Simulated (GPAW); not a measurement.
Crystal: Ti.

```
Ti
1.0
     4.56737    0.00000    0.00000
    -2.28369    3.95546    0.00000
     0.00000    0.00000    2.82624
Ti
3
Direct
  0.66667 0.33333 0.50000
  0.33333 0.66667 0.50000
  0.00000 0.00000 0.00000
```

This isn't the form of Ti at room conditions, which is hcp.

| Quantity | Value |
| --- | --- |
| Program | GPAW 26.7.0 |
| Task | relaxation of cell and atoms |
| Functional | PBEsol |
| Potentials or basis | PAW data sets generated in the run's folder for this functional |
| Cutoff | 600 eV |
| Basis | pw |
| k mesh | 5 × 5 × 6 |
| Occupations | fermi-dirac, width 0.05 eV |
| Spin | no spin polarisation |

At the start: pressure -4.1 GPa; volume 17.02 Å³/atom.

**Question.** Where does the relaxation end?

**Answer.** Over 6 steps the energy falls by 5.1 meV/atom and the volume is 16.42 Å³/atom (-3.5 %); space group P6/mmm (No. 191, to 0.05 Å).

Step by step:
```csv
step,energy change (eV),largest force (eV/Å),pressure (GPa),volume (Å³)
1,0.0000,0.0000,-4.14,51.06
2,-0.0062,0.0000,-3.47,50.74
3,-0.0146,0.0000,0.14,49.16
4,-0.0150,0.0000,0.02,49.21
5,-0.0153,0.0000,-0.07,49.24
6,-0.0154,0.0000,-0.10,49.25
```

Final structure:
```yaml
crystal:
  lattice:
    - [4.50583, 0.00000, 0.00000]
    - [-2.25291, 3.90216, 0.00000]
    - [0.00000, 0.00000, 2.80112]
  atoms:
    - { symbol: Ti, position: [0.66667, 0.33333, 0.50000] }
    - { symbol: Ti, position: [0.33333, 0.66667, 0.50000] }
    - { symbol: Ti, position: [0.00000, 0.00000, 0.00000] }
```

Caveat: the k mesh is coarse (spacing up to 0.37 Å⁻¹), so the values aren't converged; the real-space grid changes only in steps as the cell moves.

Run time: the PBEsol cell relaxation behind this (3 atoms in its input) needed 2.1 min of wall time on one thread of Arm Neoverse V1. The host was shared with other jobs, which can slow a run.
